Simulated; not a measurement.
GaAs, 4 atoms in the cell. The structure is hexagonal, space group P6_3mc (No. 186). The conventional cell has a = 3.994 Å, b = 3.994 Å, c = 6.586 Å, α = 90.00°, β = 90.00°, γ = 120.00°. Around As (site symmetry 3m) lie 4 Ga at 2.45 to 2.46 Å. Around Ga (site symmetry 3m) lie 4 As at 2.45 to 2.46 Å. Measurements of this composition are mostly on another form, of space group No. 216.

```yaml
Program: an electronic-structure code
Task: relaxation of cell and atoms
Functional: r2SCAN50
Potentials_or_basis: built-in PAW
Cutoff: "500 eV (not typed: the program's choice for these potentials)"
k_mesh: 4 × 4 × 2
Occupations: fermi-dirac, width 0.05 eV
Spin: no spin polarisation
```

Potentials or basis: built-in PAW.

Run with:

```bash
$ dft run input.yaml --threads 2 --pin off --max-ram 5632MiB --backend cpu --events-out ev --progress --plain --runs-dir out
```

Hardware: 2 threads of Arm Neoverse N1, on a shared host.

Q: How long does it take, and how much memory?

A: Run time: 5 min on 2 threads of Arm Neoverse N1, with other jobs on the host, peak memory 1.3 GiB. Counts: scf iterations 99, plane waves 2273, k points 8, bands 34, ion steps 5.
